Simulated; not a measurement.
Below is a relaxed structure of SiTe₂. The cell was found from a structure generator's guess, not taken from experiment.

The calculation used an electronic-structure code, DFT PBE, scalar-relativistic, plane waves, PAW. Cutoff 420 eV, Γ-centred mesh, Gaussian smearing, no spin polarisation.

```
Si Te
1.0
     3.66971   -4.56645    0.00000
     3.66971    4.56645    0.00000
     0.00000    0.00000    2.84105
Si Te
1 2
Direct
  0.00000 0.00000 0.00000
  0.70472 0.29528 0.00000
  0.29528 0.70472 0.00000
```

Formation energies are uncorrected and refer to the elements' standard structures at the same level.

(1) Find its symmetry and describe it.

(2) How far does it lie from the elements in energy?

(3) Is it a metal?

Results:

(1) Cmmm (No. 65). Conventional cell: a = 7.339 Å, b = 9.133 Å, c = 2.841 Å. Si is surrounded by 2 Te at 2.70 Å and 2 Si at 2.84 Å; Te has 1 Si at 2.70 Å and 2 Te at 2.84 Å.

(2) +0.53 eV/atom. It can't be a ground state, since the elements alone are lower.

(3) Yes, bands cross the Fermi level on the 8×8×16 mesh.

The last run used an 8×8×16 mesh (in the run's order of axes) for its 3-atom cell and Gaussian smearing of 0.10 eV. No dispersion correction is applied, so the spacing and binding between layers, chains or molecules are poorly described. Spin–orbit coupling, which can matter for Te, is left out. The reference form of Te is held partly by dispersion forces, which this level lacks. Symmetry constrained the relaxation, so the result can be a saddle point. Another cell of SiTe2 relaxed alike, in P-3m1 (a Materials Project cell), lies 0.48 eV/atom lower, so this cell isn't the stable form at this level.

Wall times with 3 atoms in the input, where recorded: PBE single point, 5.6 s; PBE cell relaxation (3 runs), 63 s to 3.8 min each. They ran on one thread of Intel Xeon Platinum 8259CL (Skylake/Cascade Lake). Launch command: `dft run input.yaml --threads 1 --pin off --max-ram 2560MiB --backend cpu --events-out ev --progress --plain --runs-dir out`. The times give a sense of scale, and aren't a controlled comparison. The hosts were shared, so the times are rough. The program was a development build.
